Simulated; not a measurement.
Runs of the program on Y2C. Symmetry: R-3m, No. 166, trigonal system. The conventional cell has a = 3.625 Å, b = 3.625 Å, c = 17.964 Å, α = 90.00°, β = 90.00°, γ = 120.00°. Y (site symmetry 3m) has 3 C at 2.49 Å as nearest neighbours. C (site symmetry -3m) has 6 Y at 2.49 Å as nearest neighbours.

| screening (1/Å) | share of exact exchange | mesh quality | gap on the mesh (eV) | pressure (GPa) | largest force (eV/Å) |
| --- | --- | --- | --- | --- | --- |
| 0.15 | 0.25 | not flagged | (b) | 0.2 | 0.30 |
| 0.2 | 0.25 | coarse | - | 0.1 | 0.34 |
| 0.2 | 0.3 | not flagged | 0.26 | 0.2 | (a) |
| 0.1 | 0.25 | not flagged | 0.40 | (c) | 0.28 |
| 0.2 | 0.2 | coarse | none | 0.0 | 0.37 |
| 0.4 | 0.25 | coarse | none | -0.2 | 0.44 |
| 0.2 | 0.05 | coarse | none | -0.3 | 0.38 |
| 0.2 | 0.15 | coarse | none | -0.2 | 0.38 |

Alike in all rows: task single point; level HSE06 form with a typed share of exact exchange; potentials or basis built-in PAW; no spin polarisation; cell as given; k mesh 5 × 5 × 5; cutoff (eV) 420; smearing fermi-dirac 0.05 eV.

Problem. Estimate the missing entries.

Solution. (a) 0.33; (b) 0.25; (c) 0.3.

Caveats: some runs use coarse meshes; the PAW data sets come from PBE, with cores solved anew for the run's functional, which leaves a small shift of forces and pressure; the thresholds are loose for stress; odd divisions of the mesh miss points on the zone boundary, where band edges often lie, so the gap on the mesh can be too wide (some runs).

A k mesh can miss the band edges, and the runs leave out spin-orbit coupling on Y.

A gap of «none» marks a metal or a gap under the smearing width.

Cost: 8 timed runs behind this (inputs of 3 atoms) took 21 to 74 s of wall time each (median 57 s), on 2 threads of Intel Xeon 6975P-C (Granite Rapids) or Intel Xeon at 2.7 GHz. Launch command: `dft run input.yaml --threads 2 --pin off --max-ram 5632MiB --backend cpu --events-out ev --progress --plain --runs-dir out`. The hosts were shared with other jobs. The program was a development build.
